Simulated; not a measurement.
## GeP

Level of theory: DFT, PBEsol, scalar-relativistic, no spin polarisation; plane waves to 420 eV with PAW datasets, Γ-centred 12×12×12 mesh, 0.05 eV Gaussian smearing. The datasets are the program's generated set soft_2.

```
Ge P
1.0
    -1.76277    1.76277    2.80607
     1.76277   -1.76277    2.80607
     1.76277    1.76277   -2.80607
Ge P
1 1
Direct
  0.00106 0.00106 0.00000
  0.42594 0.42594 0.00000
```

The chain of runs began from a cell as deposited in COD, expanded in volume.

The cell above was scaled in volume, and shape and atoms were relaxed at each volume within its symmetry. Energies are counted from the cell above.

The cell is relaxed to zero pressure at this level.

```tsv
V (Å³/atom)	ΔE (meV/atom)	P from the stress (GPa)
16.741	8.09	3.89
17.090	1.93	1.83
17.439	0.00	0.01
17.788	1.50	-1.38
18.136	6.10	-2.87
```

Task: Do the energies and the pressures agree? Compare −ΔE/ΔV between neighbouring points (1 meV/Å³ = 0.1602 GPa) with the mean of their pressures.

Result: 
| interval (Å³/atom) | −ΔE/ΔV (GPa) | mean P (GPa) |
| --- | --- | --- |
| 16.74 to 17.09 | 2.8 | 2.9 |
| 17.09 to 17.44 | 0.9 | 0.9 |
| 17.44 to 17.79 | -0.7 | -0.7 |
| 17.79 to 18.14 | -2.1 | -2.1 |
They differ by 0.04 GPa at most.

Task: What do the two routes give for V0, B0 and B0′?

Result: A third-order Birch–Murnaghan fit of the energies: V0 = 17.45 Å³/atom, B0 = 81 GPa, B0′ = 7.0. A polynomial of P in ln V, with B = −dP/d ln V at P = 0: V0 = 17.46 Å³/atom, B0 = 79 GPa, B0′ = 5.7. The two B0′ disagree, so these points don't fix it: the range is narrow, and mesh and smearing noise enter a third derivative strongly.

B0·V0 = 80.8 GPa × 17.45 Å³ = 8.80 eV/atom sets the scale: near the minimum ΔE ≈ ½ B0 V0 x², with x = V/V0 − 1, and a pressure of 0.8 GPa squeezes the volume by about 1 %. At the ends of the curve: x = −4.1 % predicts 7.3 meV/atom and the run gives 8.1; x = +3.9 % predicts 6.8 meV/atom and the run gives 6.1. The lopsidedness is anharmonic: atoms resist being pushed together more than being pulled apart.

The cell is a metal with an odd number of electrons, and spin polarisation wasn't tried.

Wall time of the runs with 2 atoms in the input, where recorded: PBEsol single point, 16 s; PBEsol fixed-volume relaxation (4 runs), 15 to 18 s each. They ran on 4 threads (processor not recorded). Each time covers all that its run computed. The program was a development build.
